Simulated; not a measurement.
NbN, DFT, LDA, all-electron PAW with datasets made for the crystal, scalar-relativistic, run on 1 thread of Arm Neoverse V1 on a shared host.

The cell comes from COD entry 1539168, which wasn't checked; take it as a given geometry. The listed cell was then made from it by scaling, straining or moving an atom.

Command: `dft run input.yaml --threads 1 --pin off --max-ram 4096MiB --backend cpu --events-out ev --progress --plain --runs-dir out`

```yaml
crystal:
  lattice:
    - [2.9768583566, 0.0, 0.0]
    - [-1.4884291783, 2.5780349602, 0.0]
    - [0.0, 0.0, 5.5563988063]
  atoms:
    - { symbol: Nb, position: [0.3333333333, 0.6666666667, 0.25] }
    - { symbol: Nb, position: [0.6666666667, 0.3333333333, 0.75] }
    - { symbol: "N", position: [0.0, 0.0, 0.0] }
    - { symbol: "N", position: [0.0, 0.0, 0.5] }
kpoints:
  mp_grid: { grid: [13, 13, 6] }
scf:
  occupations: { method: fermi_dirac, width: 0.03 }
hamiltonian:
  xc: lda
  pseudopotentials: { kind: all_electron, datasets: crystal }
output:
  forces: true
  stress: true
  eigenvalues: true
  efg: { contact_densities: true }
```

Q: How large is the problem that the program sets up?

A: 84 irreducible k-points, 659 plane waves at Γ, 29 bands.

Q: About how long does it take, and how much memory does it use?

A: 23 s of wall time for 9 SCF iterations, with a peak of 0.67 GiB. Times on shared machines scatter by tens of per cent.

Q: And the same cell and mesh by frozen-core PAW, asked for forces, stress, eigenvalues, efg, on the same hardware?

A: 5.3 s, peak memory 0.37 GiB.
